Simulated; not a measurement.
## HgS under changes of volume

One of the cells (21.736 Å³/atom); the others are scaled copies at fixed shape and fractional positions:

```
CELL_PARAMETERS angstrom
0.00000 2.79076 2.79076
2.79076 0.00000 2.79076
2.79076 2.79076 0.00000
ATOMIC_POSITIONS crystal
Hg 0.00000 0.00000 0.00000
S 0.50000 0.50000 0.50000
```

Measurements of this composition are mostly on another form, of space group No. 152.

```yaml
Program: an electronic-structure code
Functional: BLYP
Dispersion: D3(BJ)
Potentials_or_basis: built-in PAW
Cutoff: "420 eV (not typed: the program's choice for these potentials)"
k_mesh: 8 × 8 × 8
Occupations: fermi-dirac, width 0.05 eV
Spin: no spin polarisation
```

```csv
volume (Å³/atom),energy over the lowest point (meV/atom),pressure (GPa)
20.431,7.32,3.1
20.866,?,?
21.301,0.00,-0.2
21.736,2.43,-1.5
22.170,8.30,-2.7
22.605,17.19,-3.8
23.040,28.74,-4.7
```

Q: What does the run at 20.866 Å³/atom give?

A: Energy over the lowest point 1.46 meV/atom; pressure 1.3 GPa.

Worked out: A Birch-Murnaghan fit of order 3 (a polynomial in V^(-2/3)) to the other rows has its minimum at 21.24 Å³/atom with B0 = V·E''(V) = 71 GPa and B' = 5.2. It gives 1.45 meV/atom at 20.866 Å³/atom, against the run's 1.46, and -dE/dV = 1.3 GPa, against 1.3.

Energies are extrapolated to zero smearing.

Caveats: pairwise dispersion overbinds metals, which lowers pressure and volume; the PAW data sets come from PBE, with cores solved anew for the run's functional, which leaves a small shift of forces and pressure.

Timing: 7 timed runs behind this (BLYP+D3(BJ) single point; inputs of 2 atoms) took 0.85 to 1.1 s of wall time each (median 1.1 s), on 2 threads of Arm Neoverse V1. Launch command: `dft run input.yaml --threads 2 --pin off --max-ram 5120MiB --backend cpu --events-out ev --progress --plain --runs-dir out`. The hosts were shared, and the program was a development build.
